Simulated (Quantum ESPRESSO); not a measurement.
# BeS (P1) in Quantum ESPRESSO: convergence with k mesh

Aim: find how far k mesh must go before the results for BeS settle, at PBE. This setting moves, with any that are tied to it; all else stays.

All numbers are computed with Quantum ESPRESSO 7.5; they aren't measurements. Logs are shortened: lines on timing, memory, paths and dates and some standing lists are left out, and cuts for length are marked.

**1. The cell of the first run**

The typed cell holds 2 atoms: a = 3.429 Å, b = 3.429 Å, c = 3.429 Å, α = 60.00°, β = 60.00°, γ = 60.00°.

The cell isn't the ideal one: atoms moved at random, drawn with an rms of 0.15 Å.

**2. With k mesh 1 × 1 × 1**

Input file pw.in:

```
&CONTROL
  calculation = 'scf'
  prefix = 'pwscf'
  outdir = './tmp'
  pseudo_dir = './pseudo'
  tprnfor = .true.
  tstress = .true.
  disk_io = 'nowf'
/
&SYSTEM
  ibrav = 0
  nat = 2
  ntyp = 2
  ecutwfc = 88
  nbnd = 10
  occupations = 'smearing'
  smearing = 'fd'
  degauss = 0.00734986
/
&ELECTRONS
  conv_thr = 4d-10
  electron_maxstep = 120
  mixing_beta = 0.5
/
ATOMIC_SPECIES
S     32.0600 S.upf
Be     9.0122 Be.upf
CELL_PARAMETERS angstrom
   0.0000000000    2.4250000000    2.4250000000
   2.4250000000    0.0000000000    2.4250000000
   2.4250000000    2.4250000000    0.0000000000
ATOMIC_POSITIONS crystal
S      0.7174210000    0.7988200000    0.7504340000
Be     0.0434850000   -0.0122080000    0.0159900000
K_POINTS automatic
1 1 1 0 0 0
```

Potentials or basis: PseudoDojo 0.4.1 SR PBE standard.

Started as:

```sh
$ OMP_NUM_THREADS=1 pw.x -in pw.in > pw.out
```

Wall time 0.91 s (1 thread of Arm Neoverse V2, shared host); peak memory 0.05 GiB.

What came out:

```yaml
Free_energy: -667.5451 eV
Pressure: 87.3 GPa
Largest_force: 1.760 eV/Å
Band_gap_on_the_k_mesh: 3.74 eV, direct
```

**3. With k mesh 3 × 3 × 3**

Edit pw.in of step 2 so:

```diff
@@ -35,2 +35,2 @@
 K_POINTS automatic
-1 1 1 0 0 0
+3 3 3 0 0 0
```

Potentials or basis: PseudoDojo 0.4.1 SR PBE standard.

Started as:

```sh
$ OMP_NUM_THREADS=1 pw.x -in pw.in > pw.out
```

It took 4.9 s on 1 thread of Arm Neoverse V2, shared host; peak memory 0.05 GiB.

Results:

```yaml
Free_energy: -681.6512 eV
Pressure: 7.6 GPa
Largest_force: 2.633 eV/Å
Band_gap_on_the_k_mesh: 3.07 eV, indirect (least direct gap 4.76 eV)
```

**4. With k mesh 4 × 4 × 4**

Edit pw.in of step 3 so:

```diff
@@ -35,2 +35,2 @@
 K_POINTS automatic
-3 3 3 0 0 0
+4 4 4 0 0 0
```

Started as:

```sh
$ OMP_NUM_THREADS=1 pw.x -in pw.in > pw.out
```

Run time: 12 s. Hardware: 1 thread of Arm Neoverse V2, shared host; peak memory 0.05 GiB.

Results:

```yaml
Free_energy: -681.8466 eV
Pressure: 5.9 GPa
Largest_force: 2.629 eV/Å
Band_gap_on_the_k_mesh: 2.32 eV, indirect (least direct gap 4.79 eV)
```

**5. With k mesh 5 × 5 × 5**

Edit pw.in of step 4 so:

```diff
@@ -35,2 +35,2 @@
 K_POINTS automatic
-4 4 4 0 0 0
+5 5 5 0 0 0
```

Started as:

```sh
$ OMP_NUM_THREADS=1 pw.x -in pw.in > pw.out
```

Run time: 20 s. Hardware: 1 thread of Arm Neoverse V2, shared host; peak memory 0.07 GiB.

What came out:

| Quantity | Value |
| --- | --- |
| Free energy | -681.8860 eV |
| Pressure | 5.5 GPa |
| Largest force | 2.626 eV/Å |
| Band gap on the k mesh | 2.64 eV, indirect (least direct gap 4.81 eV) |

**6. With k mesh 7 × 7 × 7**

Edit pw.in of step 5 so:

```diff
@@ -35,2 +35,2 @@
 K_POINTS automatic
-5 5 5 0 0 0
+7 7 7 0 0 0
```

Potentials or basis: PseudoDojo 0.4.1 SR PBE standard.

Started as:

```sh
$ OMP_NUM_THREADS=1 pw.x -in pw.in > pw.out
```

Run time: 53 s. Hardware: 1 thread of Arm Neoverse V2, shared host; peak memory 0.11 GiB.

Results (log left out):

```
Free energy            : -681.8971 eV
Pressure               : 5.4 GPa
Largest force          : 2.624 eV/Å
Band gap on the k mesh : 2.50 eV, indirect (least direct gap 4.81 eV)
```

**7. With k mesh 8 × 8 × 8**

Edit pw.in of step 6 so:

```diff
@@ -35,2 +35,2 @@
 K_POINTS automatic
-7 7 7 0 0 0
+8 8 8 0 0 0
```

Started as:

```sh
$ OMP_NUM_THREADS=1 pw.x -in pw.in > pw.out
```

Run time: 79 s. Hardware: 1 thread of Arm Neoverse V2, shared host; peak memory 0.15 GiB.

It converged, with:

```
Free energy            : -681.8976 eV
Pressure               : 5.4 GPa
Largest force          : 2.624 eV/Å
Band gap on the k mesh : 2.34 eV, indirect (least direct gap 4.81 eV)
```

**8. With k mesh 9 × 9 × 9**

Edit pw.in of step 7 so:

```diff
@@ -35,2 +35,2 @@
 K_POINTS automatic
-8 8 8 0 0 0
+9 9 9 0 0 0
```

Started as:

```sh
$ OMP_NUM_THREADS=1 pw.x -in pw.in > pw.out
```

It took 1.9 min on 1 thread of Arm Neoverse V2, shared host; peak memory 0.19 GiB.

It converged, with:

```
Free energy            : -681.8978 eV
Pressure               : 5.4 GPa
Largest force          : 2.624 eV/Å
Band gap on the k mesh : 2.44 eV, indirect (least direct gap 4.81 eV)
```

**9. With k mesh 11 × 11 × 11**

Edit pw.in of step 8 so:

```diff
@@ -35,2 +35,2 @@
 K_POINTS automatic
-9 9 9 0 0 0
+11 11 11 0 0 0
```

Potentials or basis: PseudoDojo 0.4.1 SR PBE standard.

Started as:

```sh
$ OMP_NUM_THREADS=1 pw.x -in pw.in > pw.out
```

Run time: 3.5 min. Hardware: 1 thread of Arm Neoverse V2, shared host; peak memory 0.32 GiB.

The run converged. Its results:

* Free energy: -681.8978 eV
* Pressure: 5.4 GPa
* Largest force: 2.624 eV/Å
* Band gap on the k mesh: 2.40 eV, indirect (least direct gap 4.81 eV)

**10. With k mesh 13 × 13 × 13**

Edit pw.in of step 9 so:

```diff
@@ -35,2 +35,2 @@
 K_POINTS automatic
-11 11 11 0 0 0
+13 13 13 0 0 0
```

Potentials or basis: PseudoDojo 0.4.1 SR PBE standard.

Started as:

```sh
$ OMP_NUM_THREADS=1 pw.x -in pw.in > pw.out
```

pw.out:

```text
This program is part of the open-source Quantum ESPRESSO suite
     for quantum simulation of materials; please cite
[... 6 lines left out ...]
     --------------------
     sticks:   dense  smooth     PW     G-vecs:    dense   smooth      PW
     Sum        1027    1027    313                21595    21595    3527

     Using Slab Decomposition

     bravais-lattice index     =            0
     lattice parameter (alat)  =       6.4808  a.u.
     unit-cell volume          =     192.4695 (a.u.)^3
     number of atoms/cell      =            2
     number of atomic types    =            2
     number of electrons       =        10.00
     number of Kohn-Sham states=           10
     kinetic-energy cutoff     =      88.0000  Ry
     charge density cutoff     =     352.0000  Ry
     scf convergence threshold =      4.0E-10
     mixing beta               =       0.5000
     number of iterations used =            8  plain     mixing
     Exchange-correlation= PBE
                           (   1   4   3   4   0   0   0)

     celldm(1)=   6.480755  celldm(2)=   0.000000  celldm(3)=   0.000000
     celldm(4)=   0.000000  celldm(5)=   0.000000  celldm(6)=   0.000000

     crystal axes: (cart. coord. in units of alat)
               a(1) = (   0.000000   0.707107   0.707107 )
               a(2) = (   0.707107   0.000000   0.707107 )
               a(3) = (   0.707107   0.707107   0.000000 )

     reciprocal axes: (cart. coord. in units 2 pi/alat)
               b(1) = ( -0.707107  0.707107  0.707107 )
               b(2) = (  0.707107 -0.707107  0.707107 )
               b(3) = (  0.707107  0.707107 -0.707107 )

     PseudoPot. # 1 for S  read from file:
     S.upf
     Pseudo is Norm-conserving + core correction, Zval =  6.0
     Generated using ONCVPSP code by D. R. Hamann
     Using radial grid of 1146 points,  6 beta functions with:
                l(1) =   0
                l(2) =   0
                l(3) =   1
                l(4) =   1
                l(5) =   2
                l(6) =   2

     PseudoPot. # 2 for Be read from file:
     Be.upf
     Pseudo is Norm-conserving, Zval =  4.0
     Generated using ONCVPSP code by D. R. Hamann
     Using radial grid of 1358 points,  4 beta functions with:
                l(1) =   0
                l(2) =   0
                l(3) =   1
                l(4) =   1

     atomic species   valence    mass     pseudopotential
     S                 6.00    32.06000     S ( 1.00)
     Be                4.00     9.01220     Be( 1.00)

     No symmetry found

   Cartesian axes

     site n.     atom                  positions (alat units)
         1        S      tau(   1) = (   1.0954880   1.0379302   1.0721443  )
         2        Be     tau(   2) = (   0.0026743   0.0420552   0.0221162  )

     number of k points=  1099  Fermi-Dirac smearing, width (Ry)=  0.0073

     Number of k-points >= 100: set verbosity='high' to print them.

     Dense  grid:    21595 G-vectors     FFT dimensions: (  40,  40,  40)

     Initial potential from superposition of free atoms

     starting charge       9.9998, renormalised to      10.0000
     Starting wfcs are    6 randomized atomic wfcs +    4 random wfcs

     Self-consistent Calculation

     iteration #  1     ecut=    88.00 Ry     beta= 0.50
     Davidson diagonalization with overlap
     ethr =  1.00E-02,  avg # of iterations =  6.5

     Threshold (ethr) on eigenvalues was too large:
     Diagonalizing with lowered threshold

     Davidson diagonalization with overlap
     ethr =  5.07E-04,  avg # of iterations =  1.5

     total energy              =     -50.11613878 Ry
     estimated scf accuracy    <       0.05093743 Ry

     iteration #  2     ecut=    88.00 Ry     beta= 0.50
     Davidson diagonalization with overlap
     ethr =  5.09E-04,  avg # of iterations =  1.0

     total energy              =     -50.11815237 Ry
     estimated scf accuracy    <       0.00670151 Ry

     iteration #  3     ecut=    88.00 Ry     beta= 0.50
     Davidson diagonalization with overlap
     ethr =  6.70E-05,  avg # of iterations =  3.9

     total energy              =     -50.11853499 Ry
     estimated scf accuracy    <       0.00035369 Ry

     iteration #  4     ecut=    88.00 Ry     beta= 0.50
     Davidson diagonalization with overlap
     ethr =  3.54E-06,  avg # of iterations =  4.1

     total energy              =     -50.11856447 Ry
     estimated scf accuracy    <       0.00001979 Ry

     iteration #  5     ecut=    88.00 Ry     beta= 0.50
     Davidson diagonalization with overlap
     ethr =  1.98E-07,  avg # of iterations =  1.9

     total energy              =     -50.11856683 Ry
     estimated scf accuracy    <       0.00000038 Ry

     iteration #  6     ecut=    88.00 Ry     beta= 0.50
     Davidson diagonalization with overlap
     ethr =  3.84E-09,  avg # of iterations =  2.4

     total energy              =     -50.11856698 Ry
     estimated scf accuracy    <       0.00000002 Ry

     iteration #  7     ecut=    88.00 Ry     beta= 0.50
     Davidson diagonalization with overlap
     ethr =  1.91E-10,  avg # of iterations =  2.7

     total energy              =     -50.11856699 Ry
     estimated scf accuracy    <          6.6E-10 Ry

     iteration #  8     ecut=    88.00 Ry     beta= 0.50
     Davidson diagonalization with overlap
     ethr =  6.61E-12,  avg # of iterations =  2.8

     End of self-consistent calculation

     Number of k-points >= 100: set verbosity='high' to print the bands.

     the Fermi energy is     7.3068 ev

!    total energy              =     -50.11856699 Ry
     estimated scf accuracy    <          4.8E-11 Ry
     smearing contrib. (-TS)   =      -0.00000001 Ry
     internal energy E=F+TS    =     -50.11856698 Ry

     The total energy is F=E-TS. E is the sum of the following terms:
     one-electron contribution =     -16.40181878 Ry
     hartree contribution      =       7.66311205 Ry
     xc contribution           =     -11.29634146 Ry
     ewald contribution        =     -30.08351878 Ry

     convergence has been achieved in   8 iterations

     Forces acting on atoms (cartesian axes, Ry/au):

     atom    1 type  1   force =    -0.05013676    0.07753620    0.04346143
     atom    2 type  2   force =     0.05013676   -0.07753620   -0.04346143

     Total force =     0.144322     Total SCF correction =     0.000008

     Computing stress (Cartesian axis) and pressure

          total   stress  (Ry/bohr**3)                   (kbar)     P=       53.68
   0.00038879  -0.00026406  -0.00046893           57.19      -38.84      -68.98
  -0.00026406   0.00027246   0.00029233          -38.84       40.08       43.00
  -0.00046893   0.00029233   0.00043354          -68.98       43.00       63.78

=------------------------------------------------------------------------------=
   JOB DONE.
=------------------------------------------------------------------------------=
```

Wall time 5.6 min (1 thread of Arm Neoverse V2, shared host); peak memory 0.5 GiB.

Results:

| Property | Result |
| --- | --- |
| Free energy | -681.8978 eV |
| Pressure | 5.4 GPa |
| Largest force | 2.624 eV/Å |
| Band gap on the k mesh | 2.38 eV, indirect (least direct gap 4.81 eV) |

**11. Summary**

| k mesh | energy less the tightest run, at zero smearing (meV/atom) | pressure (GPa) | largest force (eV/Å) | gap on the mesh (eV) | SCF cycles | CPU time (s) | peak memory (GiB) |
| --- | --- | --- | --- | --- | --- | --- | --- |
| 1 × 1 × 1 | 7176.37 | 87.31 | 1.760 | 3.743 | 9 | 0.91 | 0.05 |
| 3 × 3 × 3 | 123.31 | 7.64 | 2.633 | 3.067 | 8 | 4.9 | 0.05 |
| 4 × 4 × 4 | 25.60 | 5.95 | 2.629 | 2.321 | 8 | 12 | 0.05 |
| 5 × 5 × 5 | 5.95 | 5.53 | 2.626 | 2.643 | 8 | 20 | 0.07 |
| 7 × 7 × 7 | 0.39 | 5.38 | 2.624 | 2.499 | 8 | 53 | 0.11 |
| 8 × 8 × 8 | 0.11 | 5.37 | 2.624 | 2.336 | 8 | 79 | 0.15 |
| 9 × 9 × 9 | 0.03 | 5.37 | 2.624 | 2.436 | 8 | 110 | 0.19 |
| 11 × 11 × 11 | 0.00 | 5.37 | 2.624 | 2.403 | 8 | 210 | 0.32 |
| 13 × 13 × 13 | 0.00 | 5.37 | 2.624 | 2.385 | 8 | 340 | 0.5 |

Against the tightest run, the energy stays within 1 meV/atom from 7 × 7 × 7 on; the pressure stays within 0.1 GPa from 7 × 7 × 7 on; the largest force stays within 0.005 eV/Å from 5 × 5 × 5 on. Not settled before the last step: the gap on the mesh (to 0.01 eV). Meshes of other sizes hit other points, so gaps and Fermi surfaces needn't settle smoothly. The tightest run that finished is the yardstick and may itself not be fully converged.

Caveats: an odd mesh through Γ misses points on the zone boundary, where band edges often lie.
